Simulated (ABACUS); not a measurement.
AlAs:

```
CELL_PARAMETERS angstrom
0.00000 2.83040 2.83040
2.83040 0.00000 2.83040
2.83040 2.83040 0.00000
ATOMIC_POSITIONS crystal
As 0.75000 0.75000 0.75000
Al 0.00000 0.00000 0.00000
```

- Program: ABACUS 3.10.1
- Task: single point
- Functional: PBE
- Potentials or basis: PseudoDojo NC SR 0.4.1 PBE standard
- Cutoff: 1143 eV
- Density cutoff: 4572 eV
- Basis: plane waves
- k mesh: 8 × 8 × 8
- Occupations: fermi-dirac, width 0.05 eV
- Spin: no spin polarisation

On this cell: pressure 2.6 GPa; largest force zero by symmetry; band gap on the k mesh 1.44 eV, indirect (least direct gap 2.05 eV).

The same run follows on a disturbed copy (atoms moved at random, drawn with an rms of 0.05 Å):

```xyz
2
Lattice="0.0000 2.8304 2.8304 2.8304 0.0000 2.8304 2.8304 2.8304 0.0000" Properties=species:S:1:pos:R:3 pbc="T T T"
As    4.2158    4.2030    4.2431
Al   -0.0163    0.0089   -0.0415
```

Question: What does the disturbed cell give?

Answer: The energy moves by +10.7 meV/atom; pressure 2.7 GPa; largest force 0.665 eV/Å; band gap on the k mesh 1.27 eV, indirect (least direct gap 1.89 eV).

Forces on the atoms (eV/Å):
```
As   0.184  0.505 -0.391
Al  -0.184 -0.505  0.391
```

Stress tensor (GPa, compression positive):
```
 2.73  1.22 -1.58
 1.22  2.62 -0.55
-1.58 -0.55  2.67
```

A k mesh can miss the band edges.

Of two timed runs behind this (PBE single point; inputs of 2 atoms), the shorter needed 7.9 s of wall time and the longer 62 s, on 4 MPI ranks of Intel Xeon Platinum 8488C (Sapphire Rapids). Launch command: `OMP_NUM_THREADS=1 mpirun -np 4 abacus > log`. The hosts were shared with other jobs.
